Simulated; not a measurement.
## Structure search for FeNi₃

The calculation used DFT PBE, scalar-relativistic, plane waves, PAW. All cells share a 420 eV cutoff and Γ-centred k meshes spaced at most about 0.3 Å⁻¹ (about 0.25 or finer for metals, 2π included). Spin is collinear.

Formation energies are uncorrected and refer to the elements' standard structures at the same level.

These are static total energies at zero pressure. The comparison covers the computed candidates alone. The k mesh leaves some 4 meV/atom of noise in the energy of each metallic cell. The magnetic state reached may not be the lowest.

Invented guesses and database cells were relaxed alike, and ends that match in structure, energy and magnetic state were merged. ΔE counts from the first row. Coordination counts all near atoms (those within 1.25 times the shortest distance at each site; a plus sign parts nearer from farther groups). The ends were matched against large subsets of the Crystallography Open Database and the Materials Project, so a missing match doesn't prove that a structure is unreported.

```tsv
#	reached from	type and space group	atoms	Å³/atom	coordination	ΔE (meV/atom)	gap on mesh (eV)	moments	in databases	checks
1	a cell as deposited in COD	Cu3Au (L1_2), Pm-3m (No. 221)	4	11.1	Fe 12, Ni 12	0	0.00	parallel, 2.9 μB	COD	no imaginary mode at Γ (other wave vectors untested)
2	a Materials Project cell	TiAl3 (D0_22), I4/mmm (No. 139)	4	11.1	Fe 12, Ni 12	17	0.00	parallel, 2.8 μB	Materials Project	no imaginary mode at Γ (other wave vectors untested)
3	a Materials Project cell	Pmmn (No. 59)	8	11.1	Fe 12, Ni 12	19	0.00	parallel, 2.8 μB	Materials Project	-
4	BiF3 (D0_3) type (Fm-3m)	BiF3 (D0_3), Fm-3m (No. 225)	4	11.2	Fe 8+6, Ni 8+6	114	0.00	parallel, 2.8 μB	matches a Materials Project cell	-
5	A15 type (Pm-3n)	A15, Pm-3n (No. 223)	8	11.4	Fe 12, Ni 2+12	146	0.00	parallel, 2.8 μB	no match	-
6	random cell	P6/mmm (No. 191)	4	12.1	Fe 8, Ni 8	495	0.00	parallel, 2.7 μB	no match	-
```

The lowest: Space group Pm-3m (No. 221), cubic, a = 3.544 Å. Fe is surrounded by 12 Ni at 2.51 Å; Ni has 4 Fe at 2.51 Å and 8 Ni at 2.51 Å. Its energy over the elements is −0.09 eV/atom. It is a structure that the Crystallography Open Database (COD) lists.

```
Fe Ni
1.0
     3.54369    0.00000    0.00000
     0.00000    3.54369    0.00000
     0.00000    0.00000    3.54369
Fe Ni
1 3
Direct
  0.00000 0.00000 0.00000
  0.00000 0.50000 0.50000
  0.50000 0.00000 0.50000
  0.50000 0.50000 0.00000
```

The second: Space group I4/mmm (No. 139), tetragonal, a = 3.541 Å, c = 7.089 Å. Fe is surrounded by 12 Ni at 2.50–2.51 Å; Ni on a site of symmetry 4/mmm has 4 Fe at 2.50 Å and 8 Ni at 2.51 Å; around Ni on a site of symmetry -4m2 lie 8 Ni at 2.50–2.51 Å and 4 Fe at 2.51 Å. Counting all near atoms, the first and the second both have Fe 12, Ni 12. Shaken at random and relaxed again, row 2 came back. Shaken at random and relaxed again, row 3 came back. Cells without such a test can be saddle points. Some structure types and database cells were kept out of the candidates from the start, so a known form may be missing.
